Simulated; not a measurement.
# Al₂Ru under pressure

Level of theory: DFT PBE, scalar-relativistic, plane waves, PAW. Run with 420 eV cutoff, 18×18×18 k-mesh, Gaussian smearing of 0.10 eV, no spin polarisation.

Starting point, cell and atoms relaxed:

```xyz
3
Lattice="-1.5749 1.5749 4.2372 1.5749 -1.5749 4.2372 1.5749 1.5749 -4.2372" Properties=species:S:1:pos:R:3 pbc="T T T"
Al    0.0000    0.0000    5.5877
Al    0.0000    0.0000    2.8868
Ru    0.0000    0.0000    0.0000
```

Cell and atoms are relaxed at each pressure within the symmetry of the start, at zero temperature, so transitions that lower the symmetry aren't seen. The k-mesh given is that at zero pressure and may differ at others. a, b and c are the lengths of the cell vectors above.

| P (GPa) | V (Å³/atom) | V/V0 | a (Å) | b (Å) | c (Å) |
| --- | --- | --- | --- | --- | --- |
| -1 | 14.10 | 1.006 | 4.796 | 4.796 | 4.796 |
| 0 | 14.01 | 1.000 | 4.787 | 4.787 | 4.787 |
| 1 | 13.93 | 0.994 | 4.777 | 4.777 | 4.777 |
| 4 | 13.70 | 0.978 | 4.749 | 4.749 | 4.749 |
| 12 | 13.17 | 0.940 | 4.686 | 4.686 | 4.686 |
| 25 | 12.48 | 0.891 | 4.603 | 4.603 | 4.603 |
| 50 | 11.53 | 0.823 | 4.486 | 4.486 | 4.486 |
| 90 | 10.50 | 0.750 | 4.354 | 4.354 | 4.354 |

(1) What bulk modulus and pressure derivative fit these points?

## Answers

(1) A third-order Birch–Murnaghan fit gives B0 = 169 GPa and B0' = 4.2.

Time and hardware: 8 of the runs behind this (inputs of 3 atoms) took 65 s to 1.7 min of wall time each (median 72 s), on one thread of Arm Neoverse V2 (where recorded). For example: PBE cell relaxation, 65 s. Some hosts were shared, and the program was a development build.
